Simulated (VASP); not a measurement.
Set up this calculation in VASP 6.6.1, as the native input.

- Task: single point
- Functional: PBE
- Potentials or basis: VASP PAW PBE potentials, release 64 (Ca_sv, O)
- Cutoff: 520 eV
- k mesh: 6 × 6 × 4
- Occupations: gaussian, width 0.1 eV
- Spin: collinear spin, typed start
- Starting moments: [0.0, 1.0, 1.0] μB
- Dipole correction: no
- Further INCAR settings: ALGO = Fast; EDIFF = 1e-07; NBANDS = 22

The structure of CaO2 lies in POSCAR:

```
CaO2
1.0
    3.6929835844      0.0000000000      0.0000000000
   -1.8464917922      3.1982175999      0.0000000000
    0.0000000000      0.0000000000      3.5524050000
Ca O
1 2
Direct
    0.0000000000      0.0000000000      0.0000000000
    0.3333333300      0.6666666700      0.7158170000
    0.6666666700      0.3333333300      0.2841830000
```

The cell comes from a database or a generator and needn't be the stable form of this composition.

One way to write it, as run:

INCAR

```
SYSTEM = CaO2
ALGO = Fast ; EDIFF = 1E-7
ENCUT = 520 ; GGA = PE
ISIF = 2 ; ISMEAR = 0
ISPIN = 2 ; LASPH = .True.
LCHARG = .False. ; LORBIT = 11
LREAL = .False. ; LWAVE = .False.
MAGMOM = 0 1 1 ; NBANDS = 22
NELM = 150 ; PREC = Accurate
SIGMA = 0.1
```

KPOINTS

```
k-points
0
Gamma
  6 6 4
  0 0 0
```

Potentials or basis: VASP PAW PBE potentials, release 64 (Ca_sv, O).

The run is started by

```sh
$ cat potpaw_PBE.64/Ca_sv/POTCAR potpaw_PBE.64/O/POTCAR > POTCAR
$ mpirun -np 1 vasp_std > vasp.out
```

It gave:

```yaml
Pressure: -0.4 GPa
Band_gap_on_the_k_mesh: none (metal or under the smearing width)
Net_moment: 2.00 μB per cell
Site_moments: Ca +0.00; O +0.84 μB
Valence_electrons_inside_the_program's_atomic_spheres: Ca 8.17; O 4.81
```

Caveat: the k mesh is coarse (spacing up to 0.44 Å⁻¹), so the values aren't converged.

It took 31 s on 1 thread of AMD EPYC 9R45 96-Core Processor (Zen 5), with other jobs on the host, peak memory 0.16 GiB.
